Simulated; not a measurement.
RhI3 (C2/m) from a database of computed structures, relaxed with r2SCAN+rVV10. Rh has 6 I at 2.67–2.68 Å; I has 2 Rh at 2.67 Å; I has 2 Rh at 2.68 Å.

Space group C2/m (No. 12). a = 6.799 Å, b = 11.774 Å, c = 6.836 Å, α = 90.00°, β = 107.88°, γ = 90.00°
```csv
atom,site,symmetry,x,y,z
Rh,4g,2,0.5000,0.6666,0.0000
I,8j,1,0.7471,0.8238,0.2309
I,4i,m,0.2188,0.0000,0.2340
```

4 runs of the program on this cell differ in the functional (and in the settings that go with it). Levels are in eV from each run's valence top; v1 is the last filled band, c1 the first empty one.

Run A, mean stress +0.1 GPa (compression positive):
```
point     v2     v1    c1    c2
    Γ  -0.05  -0.04  1.97  2.22
    Y  -0.10   0.00  2.01  2.66
    M  -0.51  -0.39  1.98  2.08
```

Run B, mean stress +0.1 GPa (compression positive):
```
point     v2     v1    c1    c2
    Γ  -0.03  -0.02  2.68  2.94
    Y  -0.12   0.00  2.69  3.37
    M  -0.53  -0.42  2.67  2.78
```

Run C, mean stress +1.6 GPa (compression positive):
```
point     v2     v1    c1    c2
    Γ  -0.24  -0.21  0.96  1.18
    Y  -0.13   0.00  1.02  1.63
    M  -0.41  -0.22  0.97  1.05
```

Run D, mean stress +1.0 GPa (compression positive):
```
point     v2     v1    c1    c2
    Γ  -0.20  -0.18  1.21  1.43
    Y  -0.09   0.00  1.27  1.87
    M  -0.40  -0.24  1.24  1.31
```

**Question.** Match the runs to PBE, r2SCAN, HSE06, PBE0.

**Answer.** A is HSE06, B is PBE0, C is PBE, D is r2SCAN. In order of the gap: PBE 0.96, r2SCAN 1.21, HSE06 1.97, PBE0 2.67 eV.

Spin-unpolarised throughout; all numbers are computed.

Spin-orbit coupling is left out, which matters wherever the heavy atoms make up the band edges.

The stress of a hybrid is loosely converged in these runs.

The meshes of the hybrids are coarse, so their gaps aren't converged to the digits shown.

Timing: 6 timed runs behind this (inputs of 8 atoms) took 32 s to 8.2 min of wall time each (median 3.2 min), on 4 threads of Arm Neoverse N1. Among them: PBE band structure, 32 s; r2SCAN single point, 37 s; r2SCAN+rVV10 relaxation, 4.8 min; PBE0 single point, 8.1 min; HSE06 single point, 8.2 min. Launch command: `dft run input.yaml --threads 4 --pin off --max-ram 5529MiB --backend cpu --events-out ev --progress --plain --runs-dir out`. Each time covers all that its run computed. The hosts were shared with other jobs. The program was a development build.
